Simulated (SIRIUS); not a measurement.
## AgI under changes of volume

One of the cells (29.933 Å³/atom); the others are scaled copies at fixed shape and fractional positions:

```
CELL_PARAMETERS angstrom
0.00000 3.10493 3.10493
3.10493 0.00000 3.10493
3.10493 3.10493 0.00000
ATOMIC_POSITIONS crystal
I 0.50000 0.50000 0.50000
Ag 0.00000 0.00000 0.00000
```


```yaml
Program: SIRIUS 7.10.0
Functional: PBE
Potentials_or_basis: PseudoDojo 0.4.1 PBE standard (scalar relativistic)
Cutoff: 1127 eV
Density_cutoff: 4507 eV
k_mesh: 8 × 8 × 8
Occupations: fermi-dirac, width 0.05 eV
Spin: no spin polarisation
```

| volume (Å³/atom) | energy over the lowest point (meV/atom) | pressure (GPa) | gap on the mesh (eV) |
| --- | --- | --- | --- |
| 27.586 | ? | ? | ? |
| 28.173 | 3.85 | 1.4 | 0.63 |
| 28.759 | 0.00 | 0.6 | 0.68 |
| 29.933 | 0.45 | -0.8 | 0.78 |
| 30.520 | 4.12 | -1.3 | 0.83 |
| 31.107 | 9.72 | -1.8 | 0.88 |

Task: What does the run at 27.586 Å³/atom give?

Result: Energy over the lowest point 10.91 meV/atom; pressure 2.4 GPa; gap on the mesh 0.57 eV.

Worked out: A Birch-Murnaghan fit of order 3 (a polynomial in V^(-2/3)) to the other rows has its minimum at 29.28 Å³/atom with B0 = V·E''(V) = 34 GPa and B' = 5.4. It gives 10.93 meV/atom at 27.586 Å³/atom, against the run's 10.91, and -dE/dV = 2.4 GPa, against 2.4. A straight line through the other rows of the gap, of slope 2.52 eV per unit of ln V, extrapolates to 0.58 eV, against the run's 0.57.

Energies are extrapolated to zero smearing.

Caveats: spin-orbit coupling is left out, which moves the levels of the heavy elements.

A mesh can miss the band edges.

Run times: 6 timed runs behind this (PBE single point; inputs of 2 atoms) took 89 s to 1.8 min of wall time each (median 1.7 min), on one thread of Arm Neoverse V1. The hosts were shared with other jobs.
